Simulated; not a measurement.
The system is MnAu.

```
CELL_PARAMETERS angstrom
3.20776 0.00000 0.00000
0.00000 3.20776 0.00000
0.00000 0.00000 3.20776
ATOMIC_POSITIONS crystal
Au 0.00000 0.00000 0.00000
Mn 0.50000 0.50000 0.50000
```

The cell comes from a database or a generator and needn't be the stable form of this composition.

Base run:

- Program: an electronic-structure code
- Functional: PBEsol
- Potentials or basis: all-electron LAPW, scalar-relativistic
- Cutoff: 252 eV (chosen from the basis error)
- Basis error allowed: 0.001 eV/atom
- k mesh: 8 × 8 × 8
- Occupations: fermi-dirac, width 0.05 eV
- Spin: collinear spin, ferromagnetic start
- Starting moments: [0.0, 4.0] μB

Its results: pressure -6.0 GPa; net moment 4.06 μB per cell; site moments Au +0.06; Mn +3.94 μB.

Task: The run is repeated on the same cell with these changes: functional from PBEsol to r2SCAN. What comes out?

Result: Pressure 0.6 GPa; net moment 4.30 μB per cell; site moments Au +0.03; Mn +4.25 μB.

Wall time of the runs with 2 atoms in the input: PBEsol band structure, 16 s; r2SCAN band structure, 26 s. They ran on 2 threads of AMD EPYC 7R13 (Zen 3). The times give a sense of scale, and aren't a controlled comparison. The hosts were shared, and the program was a development build.
